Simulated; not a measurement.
Write the native input for the program that does the following.

```yaml
Task: band structure
Functional: RPBE
Potentials_or_basis: all-electron LAPW, scalar-relativistic
Cutoff: 330 eV (chosen from the basis error)
Basis_error_allowed: 0.001 eV/atom
k_mesh: 10 × 10 × 10
Occupations: fermi-dirac, width 0.05 eV
Spin: no spin polarisation
```

Crystal: TaC.

```
Ta C
1.0
     0.00000    2.22300    2.22300
     2.22300    0.00000    2.22300
     2.22300    2.22300    0.00000
Ta C
1 1
Direct
  0.00000 0.00000 0.00000
  0.50000 0.50000 0.50000
```

These files were run (other wordings do the same):

input.yaml

```yaml
crystal:
  lattice:
    - [0.0, 2.223, 2.223]
    - [2.223, 0.0, 2.223]
    - [2.223, 2.223, 0.0]
  atoms:
    - { symbol: Ta, position: [0.0, 0.0, 0.0] }
    - { symbol: C, position: [0.5, 0.5, 0.5] }
kpoints:
  mp_grid: { grid: [10, 10, 10] }
  band_path:
    path:
      - [0.0, 0.0, 0.0]
      - [0.5, 0.0, 0.5]
      - [0.5, 0.25, 0.75]
      - [0.375, 0.375, 0.75]
      - [0.0, 0.0, 0.0]
      - [0.5, 0.5, 0.5]
      - [0.625, 0.25, 0.625]
      - [0.5, 0.25, 0.75]
    npoints: 6
scf:
  occupations: { method: fermi_dirac, width: 0.05 }
hamiltonian:
  xc: rpbe
  pseudopotentials: { kind: all_electron, lapw: { basis_error: 0.001 } }
output:
  forces: true
  stress: true
  eigenvalues: true
```

Potentials or basis: all-electron LAPW, scalar-relativistic.

Command:

```console
$ dft run input.yaml --threads 1 --pin off --max-ram 3072MiB --backend cpu --events-out ev --progress --plain --runs-dir out
```

Results of the run:

| Property | Result |
| --- | --- |
| Pressure | 10.9 GPa |
| Band gap along the path | none (metal or under the smearing width) |

Caveat: spin-orbit coupling is left out, which moves the levels of the heavy elements.

It took 13 s on 1 thread of Arm Neoverse V2, with other jobs on the host, peak memory 0.32 GiB.
